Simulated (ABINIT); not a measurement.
# ZrS2 (P-3m1) in ABINIT: settings compared, part 2 of 3

ABINIT 10.8.3 (patched build).

## (4) Band structure, LDA

The input, run.abi:

```
ndtset 2

pp_dirpath "./"
pseudos "Zr.LDA_PW-JTH.xml, S.LDA_PW-JTH.xml"

acell 6.9757020403 6.9757020403 11.4159810467
rprim
     1.0000000000     0.0000000000     0.0000000000
    -0.5000000000     0.8660254038     0.0000000000
     0.0000000000     0.0000000000     1.0000000000
ntypat 2
znucl 40 16
natom 3
typat 1 2 2
xred
     0.0000000000     0.0000000000     0.0000000000
     0.3333333333     0.6666666667     0.2379099700
     0.6666666667     0.3333333333     0.7620900300

ecut 20.0
pawecutdg 40.0

ixc 7

occopt 3
tsmear 0.05 eV

nstep 100

iomode 3
prtwf 0
prteig 0
prtebands 0
enunit 1
prtden1 1

kptopt1 1
ngkpt1 8 8 5
nshiftk1 1
shiftk1 0.0 0.0 0.0
nband1 16
tolvrs1 1.0e-9

iscf2 -2
getden2 1
nband2 22
nbdbuf2 4
tolwfr2 1.0e-11
kptopt2 -7
ndivsm2 6
prteig2 1
kptbounds2
     0.0000000000     0.0000000000     0.0000000000
     0.5000000000     0.0000000000     0.0000000000
     0.3333333333     0.3333333333     0.0000000000
     0.0000000000     0.0000000000     0.0000000000
     0.0000000000     0.0000000000     0.5000000000
     0.5000000000     0.0000000000     0.5000000000
     0.3333333333     0.3333333333     0.5000000000
     0.0000000000     0.0000000000     0.5000000000
```

Potentials or basis: JTH PAW LDA v2.0.

The run is started by

```console
$ abinit run.abi > log 2>&1
```

run.abo:

```text
.Version 10.8.3 of ABINIT
 DATASET    1 : space group P-3 m 1 (#164); Bravais hP (primitive hexag.)
================================================================================
 Values of the parameters that define the memory need for DATASET  1.
     intxc =       0    ionmov =       0      iscf =      17    lmnmax =      18
     lnmax =       6     mgfft =      48  mpssoang =       3    mqgrid =    3251
     natom =       3  nloc_mem =       2    nspden =       1   nspinor =       1
    nsppol =       1      nsym =      12    n1xccc =       1    ntypat =       2
    occopt =       3   xclevel =       1
       mpw =        2071          nfft =       43200          nkpt =          40
 PAW method is used; the additional fine FFT grid is defined by:
   mgfftf=        72    nfftf =    115200
================================================================================
================================================================================

 DATASET    2 : space group P-3 m 1 (#164); Bravais hP (primitive hexag.)
================================================================================
 Values of the parameters that define the memory need for DATASET  2.
     intxc =       0    ionmov =       0      iscf =      -2    lmnmax =      18
     lnmax =       6     mgfft =      48  mpssoang =       3    mqgrid =    3251
     natom =       3  nloc_mem =       2    nspden =       1   nspinor =       1
    nsppol =       1      nsym =      12    n1xccc =       1    ntypat =       2
    occopt =       3   xclevel =       1
       mpw =        2075          nfft =       43200          nkpt =          69
 PAW method is used; the additional fine FFT grid is defined by:
[... 1185 lines left out ...]
 -43.82046  -21.92473  -21.80650  -21.79138   -7.24372   -6.39351    1.77671    2.01426
   2.33622    3.71772    4.37147    4.61624    6.64681    6.71108    7.84449    9.83569
  10.20524   11.68435   12.50063   13.84718   14.43386   14.97772
 kpt#  68, nband= 22, wtk=  1.00000, kpt=  0.0256  0.0256  0.5000 (reduced coord)
 -43.82147  -21.92783  -21.79203  -21.78814   -7.30275   -6.38900    1.71541    2.20220
   2.30179    3.48672    4.71579    4.79445    6.53926    6.57095    7.71606   10.14134
  10.27962   11.30806   12.34983   13.74575   14.57984   14.71633
 kpt#  69, nband= 22, wtk=  1.00000, kpt=  0.0000  0.0000  0.5000 (reduced coord)
 -43.82182  -21.92890  -21.78706  -21.78706   -7.32285   -6.38743    1.69415    2.28925
   2.28925    3.38358    4.86080    4.86080    6.49781    6.49781    7.67038   10.30367
  10.30367   11.13041   12.29929   13.69336   14.63655   14.63655

== END DATASET(S) ==============================================================
================================================================================

 -outvars: echo values of variables after computation  --------
            acell      6.9757020403E+00  6.9757020403E+00  1.1415981047E+01 Bohr
           etotal1    -6.8586590049E+01
            fcart1    -0.0000000000E+00  1.1885824522E-28 -0.0000000000E+00
                      -0.0000000000E+00 -5.9429122609E-29 -6.0202770698E-03
                      -0.0000000000E+00 -5.9429122609E-29  6.0202770698E-03
            rprim      1.0000000000E+00  0.0000000000E+00  0.0000000000E+00
                      -5.0000000000E-01  8.6602540380E-01  0.0000000000E+00
                       0.0000000000E+00  0.0000000000E+00  1.0000000000E+00
           strten1     1.7737368034E-04  1.7737368026E-04  1.2002029205E-04
                       0.0000000000E+00  0.0000000000E+00  0.0000000000E+00
           xangst      0.0000000000E+00  0.0000000000E+00  0.0000000000E+00
                      -5.0148324112E-17  2.1312207074E+00  1.4372324492E+00
                       1.8456912736E+00  1.0656103537E+00  4.6038445567E+00
             xred      0.0000000000E+00  0.0000000000E+00  0.0000000000E+00
                       3.3333333333E-01  6.6666666667E-01  2.3790997000E-01
                       6.6666666667E-01  3.3333333333E-01  7.6209003000E-01
 Calculation completed.
```

What came out:

- Free energy: -1866.3362 eV
- Pressure: -4.7 GPa
- Largest force: 0.310 eV/Å
- Band gap on the k mesh: 0.93 eV, indirect (least direct gap 1.53 eV)
- Band gap along the path: 0.91 eV, indirect (least direct gap 1.53 eV)
- Valence electrons inside the program's atomic spheres: Zr 8.92; S 3.58

Forces on the atoms (eV/Å):
```
Zr   0.000  0.000  0.000
S    0.000  0.000 -0.310
S    0.000  0.000  0.310
```

Stress tensor (GPa, compression positive):
```
-5.22  0.00  0.00
 0.00 -5.22  0.00
 0.00  0.00 -3.53
```

Levels at the corners of the path, in eV from the valence-band top:
| point | band 10 | band 11 | band 12 | band 13 | band 14 | band 15 |
| --- | --- | --- | --- | --- | --- | --- |
| Γ | -0.08 | -0.08 | -0.05 | 1.48 | 1.48 | 2.30 |
| M | -2.39 | -1.69 | -1.17 | 1.09 | 3.14 | 3.40 |
| K | -1.99 | -1.99 | -1.43 | 2.08 | 3.10 | 3.10 |
| Γ | -0.08 | -0.08 | -0.05 | 1.48 | 1.48 | 2.30 |
| A | -1.66 | -0.18 | -0.18 | 1.45 | 1.45 | 2.63 |
| L | -2.23 | -0.97 | -0.79 | 0.91 | 3.14 | 3.40 |
| H | -1.89 | -1.75 | -1.75 | 2.18 | 2.83 | 2.83 |
| A | -1.66 | -0.18 | -0.18 | 1.45 | 1.45 | 2.63 |

## (5) Band structure, AM05

The input, run.abi:

```
# Datasets: ground state, then fixed potential
ndtset 2

# Pseudopotentials
pp_dirpath "./"
pseudos "Zr.GGA_PBE-JTH.xml, S.GGA_PBE-JTH.xml"

# Structure
acell 3*1.0
rprim
     6.9757020403     0.0000000000     0.0000000000
    -3.4878510202     6.0411351761     0.0000000000
     0.0000000000     0.0000000000    11.4159810467
ntypat 2
znucl 40 16
natom 3
typat 1 2 2
xcart
     0.0000000000     0.0000000000     0.0000000000
    -0.0000000003     4.0274234510     2.7159757083
     3.4878510205     2.0137117252     8.7000053383

# Plane-wave basis
ecut 20.0
pawecutdg 40.0

# Exchange and correlation
ixc -120135

# Bands and occupations
occopt 3
tsmear 0.00183747

# SCF cycle
nstep 100

# Output
iomode 3
prtwf 0
prteig 0
prtebands 0
prtden1 1

# Dataset 1
kptopt1 1
ngkpt1 8 8 5
nshiftk1 1
shiftk1 0.0 0.0 0.0
nband1 16
tolvrs1 1.0e-9

# Dataset 2: bands along G-M-K-G-A-L-H-A
iscf2 -2
getden2 1
nband2 22
nbdbuf2 4
tolwfr2 1.0e-11
kptopt2 -7
ndivsm2 6
prteig2 1
prtvol2 -3
kptbounds2
     0.0000000000     0.0000000000     0.0000000000
     0.5000000000     0.0000000000     0.0000000000
     0.3333333333     0.3333333333     0.0000000000
     0.0000000000     0.0000000000     0.0000000000
     0.0000000000     0.0000000000     0.5000000000
     0.5000000000     0.0000000000     0.5000000000
     0.3333333333     0.3333333333     0.5000000000
     0.0000000000     0.0000000000     0.5000000000
```

Potentials or basis: JTH PAW PBE v2.0.

The run is started by

```console
$ abinit run.abi > log 2>&1
```

It converged, with:

```yaml
Free_energy: -1856.2587 eV
Pressure: -2.3 GPa
Largest_force: 0.230 eV/Å
Band_gap_on_the_k_mesh: 1.00 eV, indirect (least direct gap 1.59 eV)
Band_gap_along_the_path: 0.98 eV, indirect (least direct gap 1.59 eV)
Valence_electrons_inside_the_program's_atomic_spheres: Zr 8.92; S 3.58
```

Forces in eV/Å, atoms in the order of the input:
```
Zr   0.000  0.000  0.000
S    0.000  0.000 -0.230
S    0.000  0.000  0.230
```

Stress tensor (GPa, compression positive):
```
-2.96  0.00  0.00
 0.00 -2.96  0.00
 0.00  0.00 -0.93
```

Levels at the corners of the path, in eV from the valence-band top:
```
point  band 10  band 11  band 12  band 13  band 14  band 15
    Γ    -0.08    -0.08    -0.05     1.55     1.55     2.39
    M    -2.37    -1.66    -1.17     1.15     3.22     3.48
    K    -1.99    -1.99    -1.42     2.16     3.16     3.16
    Γ    -0.08    -0.08    -0.05     1.55     1.55     2.39
    A    -1.57    -0.18    -0.18     1.52     1.52     2.70
    L    -2.21    -0.98    -0.80     0.98     3.21     3.48
    H    -1.85    -1.75    -1.75     2.25     2.90     2.90
    A    -1.57    -0.18    -0.18     1.52     1.52     2.70
```

Caveat: the PAW data sets were made with another functional, which shifts forces and pressure a little; this functional lacks dispersion, which binds the layers, so the pressure and a relaxed spacing across them are unreliable.

[end of part 2 of 3]
